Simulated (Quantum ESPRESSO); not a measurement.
# BAs (F-43m) in Quantum ESPRESSO: a series of runs, part 2 of 3

Quantum ESPRESSO 7.5. Earlier steps stand in the parts before.

## 3. Energy-loss spectrum, PBE (cell strained at random at fixed volume)

The input, pw.in:

```
&CONTROL
  calculation = 'scf'
  prefix = 'pwscf'
  outdir = './tmp'
  pseudo_dir = './pseudo'
  tprnfor = .true.
  tstress = .true.
  disk_io = 'low'
/
&SYSTEM
  ibrav = 0
  celldm(1) = 8
  nat = 2
  ntyp = 2
  ecutwfc = 70
  nbnd = 9
  occupations = 'smearing'
  smearing = 'fd'
  degauss = 0.00367493
/
&ELECTRONS
  conv_thr = 4d-10
  electron_maxstep = 120
  mixing_beta = 0.7
  diago_david_ndim = 4
/
ATOMIC_SPECIES
As    74.9216 As_ONCV_PBE-1.2.upf
B     10.8100 B_ONCV_PBE-1.2.upf
CELL_PARAMETERS alat
  0.0045986485243   0.5656125090671   0.5557802640407
  0.5759349018071  -0.0002973956489   0.5606763082139
  0.5709545286057   0.5655279438231   0.0046829775526
ATOMIC_POSITIONS crystal
As     0.7500000000    0.7500000000    0.7500000000
B      0.0000000000    0.0000000000    0.0000000000
K_POINTS automatic
5 5 5 1 1 1
```

The input, scf2.in:

```
&CONTROL
  calculation = 'scf'
  prefix = 'pwscf'
  outdir = './tmp'
  pseudo_dir = './pseudo'
  tprnfor = .true.
  tstress = .true.
  disk_io = 'low'
/
&SYSTEM
  ibrav = 0
  celldm(1) = 8
  nat = 2
  ntyp = 2
  ecutwfc = 70
  nbnd = 9
  occupations = 'fixed'
/
&ELECTRONS
  conv_thr = 1d-11
  electron_maxstep = 120
  mixing_beta = 0.7
  diago_david_ndim = 4
  startingpot = 'file'
  startingwfc = 'file'
/
ATOMIC_SPECIES
As    74.9216 As_ONCV_PBE-1.2.upf
B     10.8100 B_ONCV_PBE-1.2.upf
CELL_PARAMETERS alat
  0.0045986485243   0.5656125090671   0.5557802640407
  0.5759349018071  -0.0002973956489   0.5606763082139
  0.5709545286057   0.5655279438231   0.0046829775526
ATOMIC_POSITIONS crystal
As     0.7500000000    0.7500000000    0.7500000000
B      0.0000000000    0.0000000000    0.0000000000
K_POINTS automatic
5 5 5 1 1 1
```

The input, eels.in:

```
&LR_INPUT
  prefix = 'pwscf'
  outdir = './tmp'
  restart_step = 5000
  restart = .false.
/
&LR_CONTROL
  calculator = 'lanczos'
  approximation = 'TDDFT'
  q1 = 0.01945004581
  q2 = 0.01945004581
  q3 = 0.01945004581
  itermax = 200
/
```

The input, spectrum.in:

```
&LR_INPUT
  prefix = 'pwscf'
  outdir = './tmp'
  eels = .true.
  itermax0 = 200
  itermax = 20000
  extrapolation = 'osc'
  epsil = 0.05
  units = 1
  start = 0
  end = 40
  increment = 0.2
/
```

The input, spectrum_short.in:

```
&LR_INPUT
  prefix = 'pwscf'
  outdir = './tmp'
  eels = .true.
  itermax0 = 132
  itermax = 20000
  extrapolation = 'osc'
  epsil = 0.05
  units = 1
  start = 0
  end = 40
  increment = 0.2
/
```

Potentials or basis: SG15 PBE 1.2.

Command:

```bash
$ OMP_NUM_THREADS=1 pw.x -in pw.in > pw.out
$ OMP_NUM_THREADS=1 pw.x -in scf2.in > scf2.out
$ OMP_NUM_THREADS=1 turbo_eels.x -in eels.in > eels.out
$ OMP_NUM_THREADS=1 turbo_spectrum.x -in spectrum.in > spectrum.out
$ OMP_NUM_THREADS=1 turbo_spectrum.x -in spectrum_short.in > spectrum_short.out
```

pw.out:

```text
This program is part of the open-source Quantum ESPRESSO suite
     for quantum simulation of materials; please cite
[... 6 lines left out ...]
     --------------------
     sticks:   dense  smooth     PW     G-vecs:    dense   smooth      PW
     Sum         793     793    249                14551    14551    2557

     Using Slab Decomposition

     bravais-lattice index     =            0
     lattice parameter (alat)  =       8.0000  a.u.
     unit-cell volume          =     183.9087 (a.u.)^3
     number of atoms/cell      =            2
     number of atomic types    =            2
     number of electrons       =         8.00
     number of Kohn-Sham states=            9
     kinetic-energy cutoff     =      70.0000  Ry
     charge density cutoff     =     280.0000  Ry
     scf convergence threshold =      4.0E-10
     mixing beta               =       0.7000
     number of iterations used =            8  plain     mixing
     Exchange-correlation= PBE
                           (   1   4   3   4   0   0   0)

     celldm(1)=   8.000000  celldm(2)=   0.000000  celldm(3)=   0.000000
     celldm(4)=   0.000000  celldm(5)=   0.000000  celldm(6)=   0.000000

     crystal axes: (cart. coord. in units of alat)
               a(1) = (   0.004599   0.565613   0.555780 )
               a(2) = (   0.575935  -0.000297   0.560676 )
               a(3) = (   0.570955   0.565528   0.004683 )

     reciprocal axes: (cart. coord. in units 2 pi/alat)
               b(1) = ( -0.882746  0.883704  0.907239 )
               b(2) = (  0.867660 -0.883370  0.891819 )
               b(3) = (  0.883335  0.883958 -0.906905 )

     PseudoPot. # 1 for As read from file:
     As_ONCV_PBE-1.2.upf
     Pseudo is Norm-conserving, Zval =  5.0
     Generated using ONCVPSP code by D. R. Hamann
     Using radial grid of  602 points,  6 beta functions with:
                l(1) =   0
                l(2) =   0
                l(3) =   1
                l(4) =   1
                l(5) =   2
                l(6) =   2

     PseudoPot. # 2 for B  read from file:
     B_ONCV_PBE-1.2.upf
     Pseudo is Norm-conserving, Zval =  3.0
     Generated using ONCVPSP code by D. R. Hamann
     Using radial grid of  602 points,  4 beta functions with:
                l(1) =   0
                l(2) =   0
                l(3) =   1
                l(4) =   1

     atomic species   valence    mass     pseudopotential
     As                5.00    74.92160     As( 1.00)
     B                 3.00    10.81000     B ( 1.00)

     No symmetry found

   Cartesian axes

     site n.     atom                  positions (alat units)
         1        As     tau(   1) = (   0.8636161   0.8481323   0.8408547  )
         2        B      tau(   2) = (   0.0000000   0.0000000   0.0000000  )

     number of k points=    63  Fermi-Dirac smearing, width (Ry)=  0.0037
                       cart. coord. in units 2pi/alat
        k(    1) = (   0.0868248   0.0884292   0.0892152), wk =   0.0320000
        k(    2) = (   0.2634917   0.2652209  -0.0921658), wk =   0.0320000
        k(    3) = (  -0.4431759  -0.4419458   0.6333584), wk =   0.0320000
        k(    4) = (  -0.2665090  -0.2651541   0.4519773), wk =   0.0320000
        k(    5) = (  -0.0898421  -0.0883625   0.2705963), wk =   0.0320000
        k(    6) = (   0.2603568  -0.0882449   0.2675790), wk =   0.0320000
[... 55 lines left out ...]
        k(   62) = (   0.2725436   0.2650207  -1.1716003), wk =   0.0320000
        k(   63) = (  -0.4341241  -0.4421460  -0.4460761), wk =   0.0160000

     Dense  grid:    14551 G-vectors     FFT dimensions: (  36,  36,  36)

     Initial potential from superposition of free atoms

     starting charge       7.9509, renormalised to       8.0000
     Starting wfcs are random

     Self-consistent Calculation

     iteration #  1     ecut=    70.00 Ry     beta= 0.70
     Davidson diagonalization with overlap
     ethr =  1.00E-02,  avg # of iterations =  6.7

     total energy              =     -18.31307124 Ry
     estimated scf accuracy    <       0.14835777 Ry
[... 36 lines left out ...]
     iteration #  7     ecut=    70.00 Ry     beta= 0.70
     Davidson diagonalization with overlap
     ethr =  1.12E-10,  avg # of iterations =  2.0

     End of self-consistent calculation

          k = 0.0868 0.0884 0.0892 (  1831 PWs)   bands (ev):

    -6.6005   7.1648   8.2337   8.4056  11.9521  12.2835  12.4582  14.1162
    18.8357

          k = 0.2635 0.2652-0.0922 (  1829 PWs)   bands (ev):

    -5.7492   4.1680   6.2451   7.6661  12.1586  13.0532  13.7603  15.9376
    18.7768

          k =-0.4432-0.4419 0.6334 (  1822 PWs)   bands (ev):
[... 11 lines left out ...]
    -6.1457   5.6508   7.0345   7.5774  11.3333  13.0355  13.8765  15.1154
    19.0308

          k = 0.2604-0.0882 0.2676 (  1834 PWs)   bands (ev):

    -5.7672   4.0617   6.1633   7.8501  12.4148  13.1311  13.7338  15.9029
    19.0554

          k = 0.4370 0.0885 0.0862 (  1824 PWs)   bands (ev):

    -5.3616   3.9319   5.8491   6.0863  10.9699  13.5790  15.4086  15.8467
    19.1377

          k =-0.2696-0.6186 0.8117 (  1818 PWs)   bands (ev):
[... 6 lines left out ...]
    -3.2849   0.8122   3.1696   5.5681  12.4633  14.1420  15.7401  17.6587
    18.9474

          k = 0.0837-0.2650 0.4490 (  1825 PWs)   bands (ev):

    -4.9201   2.6588   4.9690   6.8084  12.0348  13.7306  14.9122  15.6045
    19.6114

          k =-0.4338 0.6185-0.4459 (  1816 PWs)   bands (ev):
[... 51 lines left out ...]
    -6.1710   5.5426   7.2173   7.5346  11.5392  13.0611  13.9463  14.9952
    18.7021

          k = 0.0900 0.4419-0.2705 (  1828 PWs)   bands (ev):

    -4.9238   2.7397   4.8866   6.7241  12.2009  13.8200  14.8921  15.5541
    19.4868

          k =-0.6167-0.2653 0.4550 (  1827 PWs)   bands (ev):
[... 16 lines left out ...]
    -5.7289   4.1206   6.0665   7.8799  12.2737  12.9582  13.6792  15.9198
    18.9702

          k = 0.0869 0.4420 0.0893 (  1830 PWs)   bands (ev):

    -5.3298   3.9014   5.8725   6.1078  10.8365  13.4401  15.2913  15.9218
    19.3135

          k =-0.6197-0.2652 0.8148 (  1811 PWs)   bands (ev):
[... 11 lines left out ...]
    -4.8733   2.6906   5.0145   6.7163  11.9324  13.3824  14.7908  15.6554
    19.6274

          k = 0.0838 0.0885 0.4490 (  1822 PWs)   bands (ev):

    -5.2965   4.0041   5.8713   5.9030  10.6563  13.5049  15.5708  15.7696
    19.4694

          k = 0.2605 0.2653 0.2676 (  1835 PWs)   bands (ev):

    -5.3721   2.5397   7.1497   7.3828  11.6014  13.3191  13.5719  17.0447
    19.9425

          k =-0.4462-0.4419 0.9932 (  1821 PWs)   bands (ev):
[... 96 lines left out ...]
    -3.8174   1.5681   3.9061   5.2008  11.6691  13.9920  15.4947  17.2834
    20.4608

          k = 0.0865-0.9722 0.0890 (  1809 PWs)   bands (ev):

    -2.8774   0.4928   3.9726   4.8310  10.3181  10.9981  18.9622  19.4415
    21.1101

          k = 0.2631-0.7954-0.0924 (  1809 PWs)   bands (ev):
[... 16 lines left out ...]
    -4.2182   1.5225   3.9498   6.7870  12.3031  14.4439  14.9473  16.5966
    19.4387

          k = 0.2600-1.1488 0.2674 (  1814 PWs)   bands (ev):

    -3.6979   0.6151   4.4878   5.8933  11.5513  14.5950  15.6675  16.1731
    20.4299

          k = 0.4367-0.9721 0.0860 (  1813 PWs)   bands (ev):

    -2.6617   0.6939   2.9541   4.1353  13.2353  14.2859  15.2468  16.3736
    20.2962

          k = 0.6133-0.7953-0.0954 (  1808 PWs)   bands (ev):

    -2.6215   0.6348   3.1915   4.3659  11.1565  12.8809  16.5695  18.7115
    20.4993

          k = 0.0959 0.0882-0.9902 (  1809 PWs)   bands (ev):

    -2.7607   0.6547   3.9226   4.5541   9.9715  10.9445  19.2102  19.3102
    21.2041

          k = 0.2725 0.2650-1.1716 (  1819 PWs)   bands (ev):

    -3.6635   0.6487   4.6156   5.6772  11.2629  14.8406  15.5339  16.2066
    20.4766

          k =-0.4341-0.4421-0.4461 (  1824 PWs)   bands (ev):

    -3.9632  -0.1401   6.7039   6.9733  11.3597  13.2984  13.6300  17.5390
    21.2937

     the Fermi energy is     9.1878 ev

!    total energy              =     -18.35227691 Ry
     estimated scf accuracy    <          2.9E-10 Ry
     smearing contrib. (-TS)   =      -0.00000000 Ry
     internal energy E=F+TS    =     -18.35227691 Ry

     The total energy is F=E-TS. E is the sum of the following terms:
     one-electron contribution =       5.71605448 Ry
     hartree contribution      =       1.25159069 Ry
     xc contribution           =      -5.38600329 Ry
     ewald contribution        =     -19.93391878 Ry

     convergence has been achieved in   7 iterations

     Forces acting on atoms (cartesian axes, Ry/au):

     atom    1 type  1   force =    -0.00070543    0.00406442   -0.00076449
     atom    2 type  2   force =     0.00070543   -0.00406442    0.00076449

     Total force =     0.005933     Total SCF correction =     0.000001

     Computing stress (Cartesian axis) and pressure

          total   stress  (Ry/bohr**3)                   (kbar)     P=       27.08
   0.00001170  -0.00002842  -0.00022875            1.72       -4.18      -33.65
  -0.00002842   0.00015244  -0.00003064           -4.18       22.43       -4.51
  -0.00022875  -0.00003064   0.00038819          -33.65       -4.51       57.10

=------------------------------------------------------------------------------=
   JOB DONE.
=------------------------------------------------------------------------------=
```

Wall time 4.1 min (1 thread of Arm Neoverse V1, shared host); peak memory 0.38 GiB.

What came out:

```yaml
Free_energy: -249.6954 eV
Pressure: 2.7 GPa
Largest_force: 0.108 eV/Å
Peak_of_the_energy-loss_function: 20.8 eV
```

Forces on the atoms (eV/Å):
```
As  -0.018  0.104 -0.020
B    0.018 -0.104  0.020
```

Energy-loss function at q = [0.02887, 0.02887, 0.02887] (Å⁻¹, cartesian):
```json
{"energy (eV)": "0.0", "loss": "0.000"}
{"energy (eV)": "1.8", "loss": "0.006"}
{"energy (eV)": "3.4", "loss": "0.013"}
{"energy (eV)": "5.2", "loss": "0.023"}
{"energy (eV)": "7.0", "loss": "0.045"}
{"energy (eV)": "8.6", "loss": "0.114"}
{"energy (eV)": "10.4", "loss": "0.222"}
{"energy (eV)": "12.2", "loss": "0.362"}
{"energy (eV)": "13.8", "loss": "0.547"}
{"energy (eV)": "15.6", "loss": "0.887"}
{"energy (eV)": "17.4", "loss": "1.496"}
{"energy (eV)": "19.0", "loss": "2.355"}
{"energy (eV)": "20.8", "loss": "3.011"}
{"energy (eV)": "22.4", "loss": "2.305"}
{"energy (eV)": "24.2", "loss": "1.263"}
{"energy (eV)": "26.0", "loss": "0.702"}
{"energy (eV)": "27.6", "loss": "0.456"}
{"energy (eV)": "29.4", "loss": "0.312"}
{"energy (eV)": "31.2", "loss": "0.235"}
{"energy (eV)": "32.8", "loss": "0.192"}
{"energy (eV)": "34.6", "loss": "0.159"}
{"energy (eV)": "36.4", "loss": "0.132"}
{"energy (eV)": "38.0", "loss": "0.111"}
{"energy (eV)": "39.8", "loss": "0.089"}
```

Caveat: the Lanczos chain is short for so many electrons, so humps in the spectrum may be artefacts.

[end of part 2 of 3]
